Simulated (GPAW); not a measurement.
Runs of GPAW 26.7.0 on AlRu. Symmetry: Pm-3m, No. 221, cubic system. Conventional cell: a = 2.992 Å, b = 2.992 Å, c = 2.992 Å, α = 90.00°, β = 90.00°, γ = 90.00°. Ru (site symmetry m-3m) has 8 Al at 2.59 Å as nearest neighbours. Al (site symmetry m-3m) has 8 Ru at 2.59 Å as nearest neighbours. 

```tsv
task	level	potentials or basis	cell	k mesh	cutoff (eV)	smearing	maxiter	band path	band points	optimizer	fmax	gap on the mesh (eV)	pressure (GPa)	relaxed volume (Å³/atom)
relaxation of cell and atoms	PBEsol+D3	PAW data sets generated in the run's folder for this functional, pw	relaxed	9 × 9 × 9	600	fermi-dirac 0.05 eV	150	-	-	BFGS	0.02 eV/Å	none	0.2	12.91
single point	LDA	the program's PAW data sets (release 1.2.1) made for this functional, other valence, pw	as given	7 × 7 × 7	450	fermi-dirac 0.05 eV	120	-	-	-	-	none	(b)	-
band structure	r2SCAN	GPAW PAW data sets (gpaw-data 1.2.1), pw	as given	9 × 9 × 9	600	fermi-dirac 0.05 eV	150	GXMGRX,MR	80	-	-	-	-0.6	-
relaxation of cell and atoms	PBEsol+D4	PAW data sets generated in the run's folder for this functional, pw	relaxed	9 × 9 × 9	600	fermi-dirac 0.05 eV	150	-	-	BFGS	0.02 eV/Å	none	0.1	13.03
band structure	LDA	the program's PAW data sets (release 1.2.1) made for this functional, pw	as given	9 × 9 × 9	600	fermi-dirac 0.05 eV	150	GXMGRX,MR	100	-	-	-	-7.6	-
single point	PBE	GPAW PAW data sets (gpaw-data 1.2.1), pw	as given	9 × 9 × 9	600	gaussian 0.1 eV	150	-	-	-	-	none	3.2	-
band structure	AM05	PAW data sets generated in the run's folder for this functional, pw	as given	9 × 9 × 9	600	fermi-dirac 0.05 eV	150	GXMGRX,MR	100	-	-	-	(a)	-
relaxation of cell and atoms	PBEsol+D3(BJ)	PAW data sets generated in the run's folder for this functional, pw	relaxed	9 × 9 × 9	600	fermi-dirac 0.05 eV	150	-	-	BFGS	0.02 eV/Å	none	0.0	12.87
single point	LDA	the program's PAW data sets (release 1.2.1) made for this functional, pw	as given	9 × 9 × 9	600	gaussian 0.1 eV	150	-	-	-	-	none	-7.6	-
```

Alike in all rows: no spin polarisation.

Estimate the missing entries.

(a) -3.2; (b) -5.3.

Caveats: the real-space grid changes only in steps as the cell moves (some runs); pairwise dispersion overbinds metals, which lowers pressure and volume (some runs); the cutoff is short for stress and forces, so pressures can be off by a GPa or more (some runs); the PAW data sets were made with another functional, which shifts forces and pressure a little (some runs).

A k mesh can miss the band edges, and the runs leave out spin-orbit coupling on Ru.

A gap of «none» marks a metal or a gap under the smearing width.

Not every run made on this cell is shown here.

Run times: 9 timed runs behind this (inputs of 2 atoms) needed 4.9 to 85 s of wall time each (median 30 s), on one thread of various Arm Neoverse and Intel Xeon processors. For example: LDA single point (2 runs), 4.9 to 11 s each; PBE single point, 11 s; PBEsol+D3 cell relaxation, 30 s; PBEsol+D4 cell relaxation, 31 s; AM05 band structure, 38 s; r2SCAN band structure, 85 s. This isn't a like-for-like benchmark. The hosts were shared with other jobs, which can slow a run.
